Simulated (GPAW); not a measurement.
HgSe, 2 atoms in the cell. Symmetry: I4/mmm, No. 139, tetragonal system. The conventional cell has a = 4.108 Å, b = 4.108 Å, c = 5.925 Å, α = 90.00°, β = 90.00°, γ = 90.00°. Around Hg (site symmetry 4/mmm) lie 6 Se at 2.90 to 2.96 Å. Around Se (site symmetry 4/mmm) lie 6 Hg at 2.90 to 2.96 Å. Measurements of this composition are mostly on another form, of space group No. 216. The cell isn't the ideal one: strain = 0.02.

```yaml
Program: GPAW 26.7.0
Task: single point
Functional: PBE
Potentials_or_basis: GPAW PAW data sets (gpaw-data 1.2.1)
Cutoff: 600 eV
Basis: pw
k_mesh: 8 × 8 × 8
Occupations: fermi-dirac, width 0.05 eV
Spin: no spin polarisation
Maxiter: 150
```

Potentials or basis: GPAW PAW data sets (gpaw-data 1.2.1), pw.

The run is started by

```sh
$ OMP_NUM_THREADS=1 python run.py
```

Hardware: 1 thread of Arm Neoverse V2, on a shared host.

Q: How long does it take, and how much memory?

A: Wall time 29 s on 1 thread of Arm Neoverse V2, with other jobs on the host, peak memory 0.19 GiB. Counts: scf iterations 9, plane waves 1688, bands 18, k points 59.
